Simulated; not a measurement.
Wires are cut from relaxed bulk ZrS (Fm-3m, 17.87 Å³/atom, gap on the mesh 0.00 eV); atoms and period are relaxed, and energies count from that bulk.

These are results of an electronic-structure code, DFT PBE, scalar-relativistic, plane waves, PAW, not measurements.

Cutoff 420 eV, Gaussian smearing of 0.05 eV, energies at zero smearing, symmetry of each start kept, no spin polarisation.

| start | atoms | k mesh | excess energy (eV per host atom) | line energy (eV/Å) | period (Å) | gap on the mesh (eV) |
| --- | --- | --- | --- | --- | --- | --- |
| [001] wire, 16 host atoms a period | 16 | 1×1×11 | 0.417 | 1.350 | 4.943 | 0 |
| [001] wire, 20 host atoms a period | 20 | 1×1×11 | 0.351 | 1.425 | 4.930 | 0 |

Each run keeps its start's symmetry and one magnetic start, so lower states can exist.

Cost: 2 runs of about 30 core-minutes in all, on Intel Xeon Platinum 8488C (Sapphire Rapids) (shared hosts).